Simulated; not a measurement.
All cells below were computed with PBE (plane-wave PAW, no spin polarisation, atoms fixed as given).

Problem. Rank them by the largest positive Bader charge, smallest first.
A.
SrSeO3 (420 eV, 4×5×6 mesh on the cell that ran, as a rule the primitive one, fermi-dirac 0.1 eV)
```cif
data_structure
_symmetry_space_group_name_H-M 'P2_1/m'
_symmetry_Int_Tables_number 11
_cell_length_a 4.5071
_cell_length_b 5.5389
_cell_length_c 6.6470
_cell_angle_alpha 90.000
_cell_angle_beta 107.419
_cell_angle_gamma 90.000
_cell_volume 158.33
loop_
_atom_site_label
_atom_site_type_symbol
_atom_site_symmetry_multiplicity
_atom_site_Wyckoff_symbol
_atom_site_fract_x
_atom_site_fract_y
_atom_site_fract_z
_atom_site_occupancy
Sr1 Sr 2 e 0.65270 0.75000 0.29840 1
Se1 Se 2 e 0.93610 0.75000 0.84340 1
O1 O 2 e 0.32650 0.75000 0.89190 1
O2 O 4 f 0.82570 0.51450 0.67130 1
```
B.
CsTiBr3 (420 eV, 5×5×6 mesh on the cell that ran, as a rule the primitive one, fermi-dirac 0.1 eV)
Space group P6_3/mmc (No. 194). a = 7.582 Å, b = 7.582 Å, c = 6.296 Å, α = 90.00°, β = 90.00°, γ = 120.00°
```
atom  site  symmetry       x       y       z
  Br    6h       mm2  0.1630  0.3260  0.7500
  Ti    2a      -3m.  0.0000  0.0000  0.5000
  Cs    2c      -6m2  0.3333  0.6667  0.2500
```
C.
ScGeAu (420 eV, 9×9×5 mesh on the cell that ran, as a rule the primitive one, fermi-dirac 0.1 eV)
Space group P6_3mc (No. 186). a = 4.378 Å, b = 4.378 Å, c = 6.956 Å, α = 90.00°, β = 90.00°, γ = 120.00°
```json
{"atom": "Sc", "site": "2a", "symmetry": "3m.", "x": "0.0000", "y": "0.0000", "z": "0.5012"}
{"atom": "Ge", "site": "2b", "symmetry": "3m.", "x": "0.3333", "y": "0.6667", "z": "0.7980"}
{"atom": "Au", "site": "2b", "symmetry": "3m.", "x": "0.3333", "y": "0.6667", "z": "0.2000"}
```

Solution. B (+1.35 e), C (+1.54 e), A (+1.92 e).

Origins: ScGeAu, a database entry at a rescaled volume; SrSeO3, a database entry at a rescaled volume; CsTiBr3, a database entry at a rescaled volume. Caveats for one or more cells: many states at the Fermi level without spin polarisation, so a magnetic state may lie lower.

Time and hardware: 3 timed runs behind this (inputs of 6 to 10 atoms) needed 54 to 95 s of wall time each, on one thread (processor not recorded). The program was a development build.
